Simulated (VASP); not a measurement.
Input of a VASP 6.6.1 run:

File INCAR:

```
SYSTEM = CuCl
  ALGO = Normal
  EDIFF = 1E-7
  EDIFFG = -0.005
  ENCUT = 600
  GGA = PS
  IBRION = 2
  ISIF = 3
  ISMEAR = 0
  LASPH = .TRUE.
  LCHARG = .FALSE.
  LREAL = .FALSE.
  LWAVE = .FALSE.
  NELM = 80
  NSW = 90
  PREC = Accurate
  SIGMA = 0.03
```

The input KPOINTS:

```
k-points
0
G
  9 9 4
  0 0 0
```

Contents of POSCAR:

```
CuCl                                    
1.0
    3.7229576134      0.0000000000     -0.0000000000
   -1.8614788067      3.2241758704      0.0000000000
    0.0000000000      0.0000000000      6.1945486227
  Cu              Cl            
     2     2
Direct
     0.3333333332999970    0.6666666667000030    0.0087581102100845
     0.6666666667000030    0.3333333332999970    0.5087581102100845
     0.3333333332999970    0.6666666667000030    0.3762418897899135
     0.6666666667000030    0.3333333332999970    0.8762418897899135
```

Potentials or basis: VASP PAW PBE potentials, release 64 (Cu, Cl).

The run is started by

```console
$ cat potpaw_PBE.64/Cu/POTCAR potpaw_PBE.64/Cl/POTCAR > POTCAR
$ mpirun -np 1 vasp_std > vasp.out
```

**Question.** Predict the band gap on the k mesh.

**Answer.** 0.59 eV, direct.

Final structure:
```xyz
4
Lattice="3.7230 0.0000 0.0000 -1.8615 3.2242 0.0000 0.0000 0.0000 6.1945" Properties=species:S:1:pos:R:3 pbc="T T T"
Cu    0.0000    2.1495    0.0543
Cu    1.8615    1.0747    3.1515
Cl    0.0000    2.1495    2.3306
Cl    1.8615    1.0747    5.4279
```

Caveat: the relaxation stopped at its first step, so nothing moved. A hybrid or GW would open this gap; PBEsol tends to underestimate it.

Time and hardware: the PBEsol cell relaxation behind this (4 atoms in its input) needed 73 s (wall time) on one MPI rank of Intel Xeon Platinum 8259CL (Skylake/Cascade Lake). The host was shared, so the time is rough.
